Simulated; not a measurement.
## CoAs$_{2}$ (Pnnm): electronic heat capacity and spin susceptibility from the density of states

Computed with DFT PBE, scalar-relativistic, plane waves, PAW.

Settings: cutoff 420 eV, Γ-centred mesh 8×6×12 on the computed 6-atom cell, Gaussian smearing of 0.10 eV; no spin polarisation.

Relaxed cell: Pnnm, a = 5.113 Å, b = 5.900 Å, c = 3.118 Å, α = 90.00°, β = 90.00°, γ = 90.00°, 6 atoms in the primitive cell. Whether it is the stable form of this composition wasn't checked.

The density of states at the Fermi level is 1.935 states/eV in the cell of 6 atoms (2 formula units; both spins, tetrahedra on a 12×9×18 mesh).

Q: What Sommerfeld coefficient and Pauli susceptibility does this give?

A: Per formula unit N(E_F) = 0.967 states/eV. γ = (π²/3) k_B² N(E_F) N_A = 2.357 mJ/(mol K²) per state/eV, so γ = 2.3 mJ/(mol K²), a mole of formula units. χ_P = μ_B² N(E_F) N_A = 3.23×10⁻⁵ emu/mol per state/eV gives 3.1×10⁻⁵ emu/mol. This is the bare band result: a measured γ of the same phase is as a rule larger by a factor 1 + λ from phonons and spin fluctuations, the spin part of χ is larger by the Stoner factor, and a measured χ also holds orbital and core terms. N(E_F) at one energy is sensitive to the mesh where the density of states has sharp peaks.

A ferromagnetic start lost its moments in a first run, so spin was left out; other magnetic orders weren't tried.

Cost: 1 run of about 3.7 core-minutes, on Arm Neoverse V1 (shared hosts).